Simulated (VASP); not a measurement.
# HCl (Fmmm) in VASP: single point with PBE+D3(BJ)

Aim: the single point of HCl with PBE+D3(BJ).

All numbers are computed with VASP 6.6.1; they aren't measurements. Logs are shortened: lines on timing, memory, paths and dates and some standing lists are left out, and cuts for length are marked.

## (1) The structure

The structure is orthorhombic, space group Fmmm (No. 69). Conventional cell: a = 5.030 Å, b = 5.350 Å, c = 5.710 Å, α = 90.00°, β = 90.00°, γ = 90.00°. H (site symmetry mmm) is surrounded by 6 Cl at 2.52 to 2.85 Å. Cl (site symmetry mmm) has 6 H at 2.52 to 2.85 Å as nearest neighbours.

## (2) Single point, PBE+D3(BJ)

The input, INCAR:

```
  ALGO = Fast
  EDIFF = 1E-6
  ENCUT = 520
  GGA = PE
  ISIF = 2
  ISMEAR = 0
  IVDW = 12
  LASPH = True
  LCHARG = False
  LREAL = False
  LWAVE = False
  NBANDS = 11
  NELM = 100
  PREC = Accurate
  SIGMA = 0.1
```

The input, KPOINTS:

```
k-points
0
Gamma
  6 6 6
```

The input, POSCAR:

```
HCl
1.0
    0.0000000000      2.6750000000      2.8550000000
    2.5150000000      0.0000000000      2.8550000000
    2.5150000000      2.6750000000      0.0000000000
H Cl
1 1
Direct
    0.0000000000      0.0000000000      0.0000000000
    0.5000000000      0.5000000000      0.5000000000
```

Potentials or basis: VASP PAW PBE potentials, release 64 (H, Cl).

Run with:

```sh
> cat potpaw_PBE.64/H/POTCAR potpaw_PBE.64/Cl/POTCAR > POTCAR
> mpirun -np 1 vasp_std > vasp.out
```

OUTCAR:

```text
EDIFF = 1E-6
   ENCUT = 520
   GGA = PE
   ISIF = 2
   ISMEAR = 0
   IVDW = 12
   LASPH = True
   LREAL = False
   NELM = 100
   PREC = Accurate
 IVDW          = 12

 ion  position               nearest neighbor table
   1  0.000  0.000  0.000-
   2  0.500  0.500  0.500-

  LATTYP: Found a face centered orthorhombic cell.
 ALAT       =     5.0300000000
 B/A-ratio  =     1.0636182903
 C/A-ratio  =     1.1351888668

  Lattice vectors:

 A1 = (   0.0000000000,   2.6750000000,   2.8550000000)
 A2 = (   2.5150000000,   0.0000000000,   2.8550000000)
 A3 = (   2.5150000000,   2.6750000000,   0.0000000000)

Analysis of symmetry for initial positions (statically):
=====================================================================
 Subroutine PRICEL returns:
 Original cell was already a primitive cell.

 Routine SETGRP: Setting up the symmetry group for a
 face centered orthorhombic supercell.

 Subroutine GETGRP returns: Found  8 space group operations
 (whereof  8 operations were pure point group operations)
 out of a pool of  8 trial point group operations.

The static configuration has the point symmetry D_2h.

Analysis of symmetry for dynamics (positions and initial velocities):
=====================================================================
 Subroutine PRICEL returns:
 Original cell was already a primitive cell.

 Routine SETGRP: Setting up the symmetry group for a
 face centered orthorhombic supercell.

 Subroutine GETGRP returns: Found  8 space group operations
 (whereof  8 operations were pure point group operations)
 out of a pool of  8 trial point group operations.

The dynamic configuration has the point symmetry D_2h.

 Subroutine INISYM returns: Found  8 space group operations
 (whereof  8 operations are pure point group operations),
 and found     1 'primitive' translations

----------------------------------------------------------------------------------------

                                     Primitive cell

  volume of cell :      38.4147

  direct lattice vectors                    reciprocal lattice vectors
     0.000000000  2.675000000  2.855000000    -0.198807157  0.186915888  0.175131349
     2.515000000  0.000000000  2.855000000     0.198807157 -0.186915888  0.175131349
     2.515000000  2.675000000  0.000000000     0.198807157  0.186915888 -0.175131349

  length of vectors
     3.912371404  3.804766747  3.671627704     0.324241922  0.324241922  0.324241922

  position of ions in fractional coordinates (direct lattice)
     0.000000000  0.000000000  0.000000000
     0.500000000  0.500000000  0.500000000

  ion indices of the primitive-cell ions
   primitive index   ion index
                 1           1
                 2           2

----------------------------------------------------------------------------------------

 KPOINTS: k-points

Automatic generation of k-mesh.
 Grid dimensions read from file:
 generate k-points for:    6    6    6

 Generating k-lattice:

  Cartesian coordinates                     Fractional coordinates (reciprocal lattice)
    -0.033134526  0.031152648  0.029188558     0.166666667  0.000000000  0.000000000
     0.033134526 -0.031152648  0.029188558    -0.000000000  0.166666667 -0.000000000
     0.033134526  0.031152648 -0.029188558     0.000000000 -0.000000000  0.166666667

  Length of vectors
     0.054040320  0.054040320  0.054040320

  Shift w.r.t. Gamma in fractional coordinates (k-lattice)
     0.000000000  0.000000000  0.000000000

 Subroutine IBZKPT returns following result:
 ===========================================

 Found     46 irreducible k-points:

 Following reciprocal coordinates:
            Coordinates               Weight
  0.000000  0.000000  0.000000      1.000000
  0.166667 -0.000000 -0.000000      8.000000
  0.333333 -0.000000 -0.000000      8.000000
  0.500000 -0.000000 -0.000000      4.000000
  0.166667  0.166667  0.000000      2.000000
  0.333333  0.166667  0.000000      8.000000
[... 16 lines left out ...]
 -0.166667  0.166667  0.166667      8.000000
  0.500000  0.333333  0.166667      4.000000
 [... further k-points ...]
   k-points           NKPTS =     46   k-points in BZ     NKDIM =     46   number of bands    NBANDS=     11
   number of dos      NEDOS =    301   number of ions     NIONS =      2
   total plane-waves  NPLWV =  23520
   dimension x,y,z NGX =    30 NGY =   28 NGZ =   28
   dimension x,y,z NGXF=    60 NGYF=   56 NGZF=   56
   ions per type =               1   1
   NGX,Y,Z   is equivalent  to a cutoff of  12.75, 12.23, 12.68 a.u.
   NGXF,Y,Z  is equivalent  to a cutoff of  25.50, 24.47, 25.36 a.u.
 SYSTEM =  unknown system
   PREC   = accura    normal or accurate (medium, high low for compatibility)
   ISTART =      0    job   : 0-new  1-cont  2-samecut
   ICHARG =      2    charge: 1-file 2-atom 10-const
   ISPIN  =      1    spin polarized calculation?
   LNONCOLLINEAR =      F non collinear calculations
   LSORBIT =      F    spin-orbit coupling
   LASPH  =      T    aspherical Exc in radial PAW
   ENCUT  =  520.0 eV  38.22 Ry    6.18 a.u.   7.27  7.07  6.83*2*pi/ulx,y,z
   NELM   =    100;   NELMIN=  2; NELMDL= -5     # of ELM steps
   EDIFF  = 0.1E-05   stopping-criterion for ELM
   LREAL  =      F    real-space projection
   EDIFFG = 0.1E-04   stopping-criterion for IOM
   NSW    =      0    number of steps for IOM
   IBRION =     -1    ionic relax: 0-MD 1-quasi-New 2-CG
   NFREE  =      0    steps in history (QN), initial steepest desc. (CG)
   ISIF   =      2    stress and relaxation
   ISYM   =      2    0-nonsym 1-usesym 2-fastsym
   POTIM  = 0.5000    time-step for ionic-motion
   TEBEG  =    0.0;   TEEND  =   0.0 temperature during run
   PSTRESS=    0.0 pullay stress
   NELECT =       8.0000    total number of electrons
   NUPDOWN=      -1.0000    fix difference up-down
   EMIN   =  10.00;   EMAX   =-10.00  energy-range for DOS
   EFERMI =   0.00;   METHOD = LEGACY
   ISMEAR =     0;   SIGMA  =   0.10  broadening in eV -4-tet -1-fermi 0-gaus
   EFERMI_NEDOS =   21; number of points for ismear=-14 and -15
   IALGO  =     68    algorithm
   IMIX   =      4    mixing-type and parameters
     AMIX     =   0.40;   BMIX     =  1.00
     AMIX_MAG =   1.60;   BMIX_MAG =  1.00
  volume/ion in A,a.u.               =      19.21       129.62
  Fermi-wavevector in a.u.,A,eV,Ry     =   0.970373  1.833740 12.811579  0.941624
  Thomas-Fermi vector in A             =   2.100503
   LORBIT       =      0    0 simple, 1 ext, 2 COOP (PROOUT), +10 PAW based schemes
   GGA     = PE    functional components
   LHFCALC =     F    Hartree Fock is set to
   AEXX    =    0.0000 exact exchange contribution
   IVDW    =    12    specifies the selected vdW correction
   LEPSILON=     F    determine dielectric tensor
   LRPA    =     F    only Hartree local field effects (RPA)
 non-spin polarized calculation
 RMM-DIIS sequential band-by-band and
 Gauss-broadening in eV      SIGMA  =   0.10
  energy-cutoff  :      520.00
  volume of cell :       38.41
 maximum number of plane-waves:      1050
 NGX is ok and might be reduce to    30
   NGX = 15   NGY = 15   NGZ = 13

 number of electron       7.9999999 magnetization

 Free energy of the ion-electron system (eV)
  ---------------------------------------------------
  ext. energy  EPLUGINS =         0.00000000
  ---------------------------------------------------
  free energy    TOTEN  =        -3.09275932 eV

  energy without entropy =       -3.08881438  energy(sigma->0) =       -3.09078685

 E-fermi :  -1.8585     XC(G=0):  -7.8408

 val. band max:       -1.8711027163   @ k =   0.0000   0.0000   0.0000
 cond. band min:      -1.8292196476   @ k =   0.0000   0.0000   0.0000
 fundamental gap:      0.0418830687
 Fermi energy:        -1.8585022030

 k-point     1 :       0.0000    0.0000    0.0000
  band No.  band energies     occupation
      1     -15.1343      2.00000
      2      -2.0395      1.98954
      3      -1.9221      1.63160
      4      -1.8711      1.14143
      5      -1.8292      0.67879
      6       9.6514      0.00000
      7      10.4953      0.00000
      8      11.0224      0.00000
      9      11.4756      0.00000
     10      12.9063      0.00000
     11      14.4059      0.00000

 k-point     2 :       0.1667   -0.0000   -0.0000
  band No.  band energies     occupation
      1     -15.0276      2.00000
      2      -3.4596      2.00000
      3      -1.9737      1.89660
      4      -1.9318      1.70006
      5      -0.5458      0.00000
      6       8.7377      0.00000
      7      10.4069      0.00000
      8      10.7951      0.00000
      9      11.4948      0.00000
     10      12.3069      0.00000
     11      12.9277      0.00000

 k-point     3 :       0.3333   -0.0000   -0.0000
  band No.  band energies     occupation
      1     -14.7990      2.00000
      2      -4.6846      2.00000
      3      -2.1103      1.99963
      4      -2.0117      1.96976
      5       0.4114      0.00000
      6       7.0292      0.00000
      7       9.5462      0.00000
      8      10.5422      0.00000
      9      11.7981      0.00000
     10      13.7420      0.00000
     11      13.9644      0.00000

 k-point     4 :       0.5000   -0.0000   -0.0000
  band No.  band energies     occupation
      1     -14.6762      2.00000
      2      -5.1657      2.00000
      3      -2.1922      2.00000
      4      -2.0330      1.98641
      5       0.7684      0.00000
      6       6.3360      0.00000
      7       9.1217      0.00000
      8      10.0389      0.00000
      9      12.9807      0.00000
     10      15.0019      0.00000
     11      15.8540      0.00000

 k-point     5 :       0.1667    0.1667    0.0000
  band No.  band energies     occupation
      1     -15.0211      2.00000
      2      -3.0892      2.00000
      3      -2.1945      2.00000
      4      -1.9912      1.93943
      5      -0.9189      0.00000
      6       8.6614      0.00000
      7       9.5828      0.00000
      8      11.6464      0.00000
      9      11.7795      0.00000
     10      12.5172      0.00000
     11      14.6115      0.00000
[... 211 lines left out ...]
 k-point    21 :       0.5000    0.1667    0.1667
  band No.  band energies     occupation
      1     -14.6963      2.00000
      2      -4.5579      2.00000
      3      -2.5832      2.00000
      4      -2.1884      2.00000
      5       0.0396      0.00000
      6       7.2240      0.00000
      7       9.8105      0.00000
      8      10.0700      0.00000
      9      13.2895      0.00000
     10      13.7998      0.00000
     11      15.4478      0.00000

 k-point    22 :      -0.3333    0.1667    0.1667
  band No.  band energies     occupation
      1     -14.6285      2.00000
      2      -4.8857      2.00000
      3      -2.4167      2.00000
      4      -2.3143      2.00000
      5       0.1754      0.00000
      6       7.1598      0.00000
      7       9.8025      0.00000
      8      10.1076      0.00000
      9      12.1770      0.00000
     10      15.2333      0.00000
     11      15.7406      0.00000

 k-point    23 :      -0.1667    0.1667    0.1667
  band No.  band energies     occupation
      1     -14.7720      2.00000
      2      -4.4932      2.00000
      3      -2.3041      2.00000
      4      -2.2082      2.00000
      5       0.2276      0.00000
      6       8.0993      0.00000
      7       9.4753      0.00000
      8      10.5016      0.00000
      9      11.3122      0.00000
     10      12.8981      0.00000
     11      14.5417      0.00000

 k-point    24 :       0.5000    0.3333    0.1667
  band No.  band energies     occupation
      1     -14.7068      2.00000
      2      -4.0338      2.00000
      3      -2.8082      2.00000
      4      -2.5144      2.00000
      5      -0.4008      0.00000
      6       8.2799      0.00000
      7       9.1654      0.00000
      8      10.5979      0.00000
      9      13.3799      0.00000
     10      14.5151      0.00000
     11      15.7189      0.00000

 [... further k-points ...]

------------------------ aborting loop because EDIFF is reached ----------------------------------------

 Edisp (eV)   -0.21931

 E8    (eV) :    -0.0657

  FORCE on cell =-STRESS in cart. coord.  units (eV):
  Direction    XX          YY          ZZ          XY          YZ          ZX
  --------------------------------------------------------------------------------------
  -------------------------------------------------------------------------------------
  Total      -3.71916    -2.27155    -1.37826     0.00000     0.00000     0.00000
  in kB    -155.11617   -94.74018   -57.48372     0.00000     0.00000     0.00000
  external pressure =     -102.45 kB  Pullay stress =        0.00 kB

 VOLUME and BASIS-vectors are now :
 -----------------------------------------------------------------------------
  energy-cutoff  :      520.00
  volume of cell :       38.41
      direct lattice vectors                 reciprocal lattice vectors
     0.000000000  2.675000000  2.855000000    -0.198807157  0.186915888  0.175131349
     2.515000000  0.000000000  2.855000000     0.198807157 -0.186915888  0.175131349
     2.515000000  2.675000000  0.000000000     0.198807157  0.186915888 -0.175131349

 POSITION                                       TOTAL-FORCE (eV/Angst)
 -----------------------------------------------------------------------------------
      0.00000      0.00000      0.00000        -0.000000      0.000000      0.000000
      2.51500      2.67500      2.85500         0.000000      0.000000     -0.000000
 -----------------------------------------------------------------------------------
    total drift:                                0.000000     -0.000000      0.000000

  FREE ENERGIE OF THE ION-ELECTRON SYSTEM (eV)
  ---------------------------------------------------
  free  energy   TOTEN  =        -3.3120719175 eV

  energy  without entropy=       -3.3081269733  energy(sigma->0) =       -3.31009945
```

Wall time 12 s (1 thread of Intel Xeon Platinum 8488C (Sapphire Rapids), shared host); peak memory 0.16 GiB.

Results:

| Item | Value |
| --- | --- |
| Free energy | -3.3121 eV |
| Pressure | -10.2 GPa |
| Band gap on the k mesh | none (metal or under the smearing width) |
| Dispersion energy per atom | -0.110 eV |

Stress tensor (GPa, compression positive):
```
-15.51   0.00   0.00
  0.00  -9.47   0.00
  0.00   0.00  -5.75
```

Caveat: pairwise dispersion overbinds metals, which lowers pressure and volume.
